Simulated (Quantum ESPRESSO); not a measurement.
# TaSe2 in Quantum ESPRESSO: the effect of magnetic state

Crystal: TaSe2.

```
CELL_PARAMETERS angstrom
3.43000 0.00000 0.00000
-1.71500 2.97047 0.00000
0.00000 0.00000 12.71000
ATOMIC_POSITIONS crystal
Ta 0.00000 0.00000 0.25000
Ta 0.00000 0.00000 0.75000
Se 0.33333 0.66667 0.11800
Se 0.66667 0.33333 0.61800
Se 0.33333 0.66667 0.38200
Se 0.66667 0.33333 0.88200
```

Alike in all runs:

- Program: Quantum ESPRESSO 7.5
- Task: single point
- Functional: PBE
- Potentials or basis: GBRV 1.5 PBE
- Cutoff: 762 eV
- Density cutoff: 6095 eV
- k mesh: 5 × 5 × 2
- Occupations: gaussian, width 0.05 eV
- Hubbard terms: Ta d U = 2 eV

Problem. One run gave: largest force 0.23 eV/Å. Which magnetic state did it use?
A. nm_spin
B. fm
C. nm
D. afm
E. ferri

Solution. E.

```csv
magnetic state,spin,starting moments,fixed moment,largest force (eV/Å)
nm,no spin polarisation,-,-,0.11
nm_spin,"collinear spin, zero start","[0.0, 0.0, 0.0, 0.0, 0.0, 0.0] μB",0 μB,0.11
fm,"collinear spin, ferromagnetic start","[1.0, 1.0, 0.0, 0.0, 0.0, 0.0] μB",-,0.21
afm,"collinear spin, antiferromagnetic start","[1.0, -1.0, 0.0, 0.0, 0.0, 0.0] μB",-,0.21
ferri,"collinear spin, ferrimagnetic start","[1.0, -0.5, 0.0, 0.0, 0.0, 0.0] μB",-,0.23
```

Caveats: all runs use coarse meshes; U without spin polarisation on a metal has little footing (some runs); the total moment is fixed, so each spin has its own Fermi level (some runs).

Cost: 5 timed runs behind this (PBE+U single point; inputs of 6 atoms) took 86 s to 3.8 min of wall time each (median 3 min), on 2 MPI ranks of Intel Xeon Platinum 8488C (Sapphire Rapids). Launch command: `OMP_NUM_THREADS=1 mpirun -n 2 pw.x -nk 2 -in pw.in > pw.out`. The hosts were shared with other jobs, which can slow a run.
